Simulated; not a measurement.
## A point defect in GaP

The calculation used an electronic-structure code, DFT PBE, scalar-relativistic, plane waves, PAW. Run with 420 eV cutoff, 2×2×2 k-mesh, shifted by half a step, Gaussian smearing of 0.01 eV, collinear spin.

Host crystal, relaxed:

```xyz
4
Lattice="3.8811 0.0000 0.0000 -1.9405 3.3611 0.0000 0.0000 0.0000 6.3938" Properties=species:S:1:pos:R:3 pbc="T T T"
Ga    1.9405    1.1204    3.1966
Ga    0.0000    2.2408   -0.0003
P     1.9405    1.1204    5.5885
P     0.0000    2.2408    2.3916
```

Supercell of 48 atoms, rows in host cell vectors: 2 0 -1; -2 -2 -1; 0 2 -1. Atoms relax at the host's cell, keeping the symmetry that the supercell leaves at the site. The cell is small, so energies carry finite-size errors of tenths of an eV. The host's Kohn–Sham gap is 1.29 eV. Atoms are taken from and returned to the elements' standard states. Charged cells are corrected for image charges with the computed static dielectric tensor (mean 12.4) and aligned with the host's potential at far atoms (alignment terms reach 0.21 eV). No band-filling term is added, and the Fermi level counts from the host's valence band top.

Starting moments were lost in some runs.

The defect is an interstitial at (0.000, 0.000, 0.179) of the host cell.

| charge | E_f at the valence band top (eV) | over the neutral state (eV) | moment (μB) | largest move (Å) | atoms near the site |
| --- | --- | --- | --- | --- | --- |
| +1 | 1.06 | -1.15 | 0.00 | 1.28 | 3 P at 2.30 Å, 3 Ga at 2.51 Å |
| 0 | 2.21 | 0.00 | 0.50 | 0.58 | 3 P at 2.37 Å, 3 Ga at 2.74 Å, 3 Ga at 2.82 Å |

Among the charges computed the stable one is +1 at the valence band top, changing to 0 at 1.15 eV. In charge 0 the cell has partly filled bands: a level of the defect may be part filled, the carrier may sit in the host's bands, or levels may cross between the k points, so transitions that involve it are doubtful. Other sites of the defect weren't tried. Fractional moments come from partly filled bands of the small cell.

(1) Which element is it? Judge by the nearest distance in charge 0 and covalent radii.
A. Cu
B. Na
C. Ti
D. Nb
E. Re

Answers

(1) A. The nearest neighbour is P at 2.37 Å, and the summed covalent radii with P are 2.39 Å for Cu, 2.73 Å for Na, 2.71 Å for Nb, 2.58 Å for Re, 2.67 Å for Ti, so Cu fits best. Bonds can miss such sums by a tenth of an ångström or more.

Timing: 5 of the runs behind this took 5.4 s to 4.9 min of wall time each (median 14 s), on 1 to 4 threads of Intel Xeon 6975P-C (Granite Rapids), where recorded. Of these: PBE single point (48 atoms), 14 s on 4 threads; PBE relaxation (49 atoms), 4.9 min on 4 threads. Launch command of the longest: `dft run input.yaml --threads 4 --pin off --max-ram 10240MiB --backend cpu --events-out ev --progress --plain --runs-dir out`. This isn't a like-for-like benchmark. Some machines were shared with other jobs. The program was a development build.
